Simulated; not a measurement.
This script for a test of the smearing width of MoS₂, space group P-3m1 with the program, Python API holds a mistake.

Script `smear_mos2.py`:
```python
"""How the energy of MoS2 depends on the smearing."""

from dataclasses import dataclass

import dft as az
from tabulate import tabulate


@dataclass(frozen=True)
class Options:
    functional: str = "r2scan"
    cutoff_ev: int = 550
    kmesh: tuple[int, ...] = (10, 10, 5)
    tolerance: float = 1e-09
    level: str = "mp2"


settings = Options()

structure = (
    az.Lattice.from_parameters(3.22746, 3.22746, 6.31247, alpha=90, beta=90, gamma=120)
    .space_group(164)
    .atom("Mo", (0.0, 0.0, 0.5))
    .atom("S", (1 / 3, 2 / 3, 0.25532))
)

job = structure.calculation()
job = job.functional(settings.functional)
job = job.basis(settings.cutoff_ev)
job = job.kpoints(*settings.kmesh)
job = job.scf(tolerance=settings.tolerance)
job = job.correlation(settings.level)

rows = []
for value in [0.3, 0.2, 0.1, 0.05]:
    rep = job.occupations("cold", width=value).run(threads=1).report
    rows.append((value, rep["free_energy_ev"] / len(rep["lattice"]["sites"]), rep["n_iterations"], rep["n_kpoints"]))

print(tabulate(rows, headers=["width (eV)", "F/atom (eV)", "iterations", "k-points"], floatfmt=".4f", tablefmt="simple"))

# the last row is the reference
for row in rows[:-1]:
    shift = 1000 * (row[1] - rows[-1][1])
    print(f"{row[0]}: {shift:+.2f} meV/atom" + ("  (within 2 meV)" if abs(shift) < 2 else ""))
```

```console
$ python smear_mos2.py
Traceback (most recent call last):
  File "smear_mos2.py", line 36, in <module>
    rep = job.occupations("cold", width=value).run(threads=1).report
          ~~~~~~~~~~~~~~~~~~~~~~~~~~~~~~~~~~~~~~~~^^^^^^^^^^^
  ...
dft.RefusalError: invalid value for `correlation`: it needs basis.gaussian or hamiltonian.integrals
$ echo $?
1
```
(Library frames cut from the traceback.)

Find the fault and give the corrected script.

The fault: a wavefunction method is asked of a plane-wave crystal. The change:

`smear_mos2.py`
```python
"""How the energy of MoS2 depends on the smearing."""

from dataclasses import dataclass

import dft as az
from tabulate import tabulate


@dataclass(frozen=True)
class Options:
    functional: str = "r2scan"
    cutoff_ev: int = 550
    kmesh: tuple[int, ...] = (10, 10, 5)
    tolerance: float = 1e-09


settings = Options()

structure = (
    az.Lattice.from_parameters(3.22746, 3.22746, 6.31247, alpha=90, beta=90, gamma=120)
    .space_group(164)
    .atom("Mo", (0.0, 0.0, 0.5))
    .atom("S", (1 / 3, 2 / 3, 0.25532))
)

job = structure.calculation()
job = job.functional(settings.functional)
job = job.basis(settings.cutoff_ev)
job = job.kpoints(*settings.kmesh)
job = job.scf(tolerance=settings.tolerance)

rows = []
for value in [0.3, 0.2, 0.1, 0.05]:
    rep = job.occupations("cold", width=value).run(threads=1).report
    rows.append((value, rep["free_energy_ev"] / len(rep["lattice"]["sites"]), rep["n_iterations"], rep["n_kpoints"]))

print(tabulate(rows, headers=["width (eV)", "F/atom (eV)", "iterations", "k-points"], floatfmt=".4f", tablefmt="simple"))

# the last row is the reference
for row in rows[:-1]:
    shift = 1000 * (row[1] - rows[-1][1])
    print(f"{row[0]}: {shift:+.2f} meV/atom" + ("  (within 2 meV)" if abs(shift) < 2 else ""))
```

After the fix:

Output of `python smear_mos2.py`:
```text
  width (eV)    F/atom (eV)    iterations    k-points
------------  -------------  ------------  ----------
      0.3000     -2260.4274             8          58
      0.2000     -2260.4274             8          58
      0.1000     -2260.4271             8          58
      0.0500     -2260.4268             8          58
0.3: -0.55 meV/atom  (within 2 meV)
0.2: -0.53 meV/atom  (within 2 meV)
0.1: -0.28 meV/atom  (within 2 meV)
```

The run is spin-unpolarised. The narrowest width needs the finest mesh, so the last row is no converged reference. This cell is a computed structure, which may not be the phase found in nature. Timing: 25 s on 1 thread of Intel(R) Xeon(R) Processor @ 2.30GHz (shared host), peak memory 0.63 GiB.
